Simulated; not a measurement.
SnO: the effect of functional

Crystal: SnO.

```
Sn O
1.0
     3.76215    0.00000    0.00000
     0.00000    3.76215    0.00000
     0.00000    0.00000    4.82087
Sn O
2 2
Direct
  0.50000 0.00000 0.76463
  0.00000 0.50000 0.23537
  0.00000 0.00000 0.00000
  0.50000 0.50000 0.00000
```

The cell is a database's computed one.

The cell isn't the ideal one: volume scaled by 0.96.

Alike in all runs:

- Program: an electronic-structure code
- Task: single point
- Potentials or basis: all-electron LAPW, scalar-relativistic
- Cutoff: 328 eV (chosen from the basis error)
- Basis error allowed: 0.002 eV/atom
- k mesh: 7 × 7 × 6
- Occupations: fermi-dirac, width 0.05 eV
- Spin: no spin polarisation

```csv
functional,gap on the mesh (eV),pressure (GPa),largest force (eV/Å)
LDA,0.32,0.6,0.34
PBEsol,0.21,3.6,0.67
r2SCAN,?,?,?
```

Q: What does the run with functional r2SCAN give?

A: gap on the mesh 0.32 eV; pressure 3.9 GPa; largest force 0.47 eV/Å.

Caveats: spin-orbit coupling is left out, which moves the levels of the heavy elements; an odd mesh through Γ misses points on the zone boundary, where band edges often lie.

Time and hardware: 3 timed runs behind this (inputs of 4 atoms) took 15 to 21 s of wall time each, on 2 threads of AMD EPYC 7R43 (Zen 3) or Intel Xeon Platinum 8375C (Ice Lake). The hosts were shared, and the program was a development build.
